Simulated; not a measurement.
Write the native input for the program that does the following.

```
Task                : single point
Functional          : PBE
Potentials or basis : built-in PAW
Cutoff              : 420 eV (not typed: the program's choice for these potentials)
k mesh              : 9 × 9 × 8
Occupations         : gaussian, width 0.024 eV
Spin                : collinear spin, ferromagnetic start
Starting moments    : [0.0, 4.0] μB
```

The system is MnPd.

```
CELL_PARAMETERS angstrom
2.87700 0.00000 0.00000
0.00000 2.87700 0.00000
0.00000 0.00000 3.58500
ATOMIC_POSITIONS crystal
Pd 0.50000 0.50000 0.50000
Mn 0.00000 0.00000 0.00000
```

The input as run:

input.yaml

```yaml
crystal:
  lattice:
    - [2.877, 0.0, 0.0]
    - [0.0, 2.877, 0.0]
    - [0.0, 0.0, 3.585]
  atoms:
    - { symbol: Pd, position: [0.5, 0.5, 0.5] }
    - { symbol: Mn, position: [0.0, 0.0, 0.0], spin: 4.0 }
hamiltonian:
  xc: pbe
  pseudopotentials: { kind: paw }
magnetization:
  spin_polarized: true
kpoints:
  mp_grid: { grid: [9, 9, 8] }
scf:
  occupations: { method: gaussian, width: 0.024 }
output:
  forces: true
  stress: true
  eigenvalues: true
  write_density: true
  write_potential: true
  elf: true
  volumetric_format: npy
```

Potentials or basis: built-in PAW.

The run is started by

```console
$ dft run input.yaml --threads 2 --pin off --max-ram 5632MiB --backend cpu --events-out ev --progress --plain --runs-dir out
```

Results of the run:

```json
{
 "Pressure": "3.0 GPa",
 "Band gap on the k mesh": "none (metal or under the smearing width)",
 "Net moment": "4.36 μB per cell",
 "Absolute moment": "4.47 μB per cell",
 "Site moments": "Pd +0.35; Mn +3.90 μB"
}
```

It took 2.8 s on 2 threads of Intel(R) Xeon(R) 6975P-C (Granite Rapids) (shared host), peak memory 0.42 GiB.
